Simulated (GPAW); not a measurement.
CuPd (Skaergaardite):

```xyz
2
Lattice="2.9880 0.0000 0.0000 0.0000 2.9880 0.0000 0.0000 0.0000 2.9880" Properties=species:S:1:pos:R:3 pbc="T T T"
Pd    1.4940    1.4940    1.4940
Cu    0.0000    0.0000    0.0000
```

Base run:

| Property | Result |
| --- | --- |
| Program | GPAW 26.7.0 |
| Functional | PBEsol |
| Potentials or basis | PAW data sets generated in the run's folder for this functional |
| Cutoff | 600 eV |
| Basis | pw |
| k mesh | 9 × 9 × 9 |
| Occupations | fermi-dirac, width 0.05 eV |
| Spin | no spin polarisation |

Its results: pressure -3.4 GPa.

Task: The run is repeated on the same cell with these changes: functional from PBEsol to LDA; potentials or basis from PAW data sets generated in the run's folder for this functional to the program's PAW data sets (release 1.2.1) made for this functional. What comes out?

Result: Pressure -9.8 GPa.

Caveats: with these Cu and Au data sets, volumes or pressures lay over 1.5 % or 2 GPa off other programs in two to four cells of ten.

Wall times with 2 atoms in the input: PBEsol single point, 26 s; LDA band structure, 36 s. They ran on one thread of Arm Neoverse V1. This isn't a like-for-like benchmark. The hosts were shared with other jobs, which can slow a run.
